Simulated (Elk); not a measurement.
**Doping ScS through the nuclear charge of Sc**

The nuclei carry fractional charges, and the cell as many electrons: an alchemical model of alloying.

The cell is held:

```
cell (Å)
  0.0000 2.5830 2.5830
  2.5830 0.0000 2.5830
  2.5830 2.5830 0.0000
atom  nuclear charge  fractional position
  1  21.00  0.5000 0.5000 0.5000
  2  16.00  0.0000 0.0000 0.0000
```

The cell is entry 1539525 of the Crystallography Open Database, unrelaxed.

Computed with Elk 11.2.3 (with local patches); functional PBEsol, scalar-relativistic. Settings: a Γ-centred 11×11×11 k mesh, Fermi–Dirac smearing of 0.054 eV, R·Kmax = 7.5, lmax = 8, sphere radii Sc 2.41, S 2.21 bohr, no spin polarisation. Methods: all-electron APW+lo with Dirac cores.

Elk's basis wasn't converged run by run.

Atom 1 changes charge, and the electrons follow. A fractional atom takes the basis of the next heavier element. The S 2p3/2 level counts as depth below the Fermi level (valence top where gapped). N(EF) comes from the interpolated density of states, gaps from the mesh and a band path.

```json
{"charges": "20.85 (Ca–Sc)", "gap (eV)": "0.00", "N(EF), interpolated DOS (states/eV/atom)": "0.47", "sphere electrons − Z, atom 1": "-1.731", "interstitial electrons": "3.016", "S 2p3/2 (eV)": "151.17"}
{"charges": "20.95 (Ca–Sc)", "gap (eV)": "0.00", "N(EF), interpolated DOS (states/eV/atom)": "0.51", "sphere electrons − Z, atom 1": "-1.740", "interstitial electrons": "3.032", "S 2p3/2 (eV)": "151.19"}
{"charges": "21.00 (Sc)", "gap (eV)": "0.00", "N(EF), interpolated DOS (states/eV/atom)": "0.54", "sphere electrons − Z, atom 1": "-1.744", "interstitial electrons": "3.040", "S 2p3/2 (eV)": "151.21"}
{"charges": "21.05 (Sc–Ti)", "gap (eV)": "0.00", "N(EF), interpolated DOS (states/eV/atom)": "0.57", "sphere electrons − Z, atom 1": "-1.747", "interstitial electrons": "3.047", "S 2p3/2 (eV)": "151.22"}
{"charges": "21.30 (Sc–Ti)", "gap (eV)": "0.00", "N(EF), interpolated DOS (states/eV/atom)": "0.73", "sphere electrons − Z, atom 1": "-1.752", "interstitial electrons": "3.070", "S 2p3/2 (eV)": "151.28"}
{"charges": "host + 0.30 e on a uniform background", "gap (eV)": "0.00", "N(EF), interpolated DOS (states/eV/atom)": "0.64", "sphere electrons − Z, atom 1": "-1.630", "interstitial electrons": "3.170", "S 2p3/2 (eV)": "?"}
```

(1) What belongs in the row "host + 0.30 e on a uniform background", column "S 2p3/2 (eV)"?

(2) Test the rigid-band picture on the row 20.95 (Ca–Sc).

Answers

(1) 151.54.

(2) It removes 0.05 electrons a cell. With a mean N(EF) of 1.05 states/eV a cell, rigid bands would move the Fermi level by -0.05 eV. The S 2p3/2 level deepens by -0.02 eV. The two needn't agree, since the added charge also shifts the potential at the watched atom.

Run times: 6 timed runs behind this (inputs of 2 atoms) took 12 to 13 s of wall time each (median 13 s), on one thread of Intel Xeon 6975P-C (Granite Rapids). Launch command: `OMP_NUM_THREADS=1 elk`. The machines were shared with other jobs.
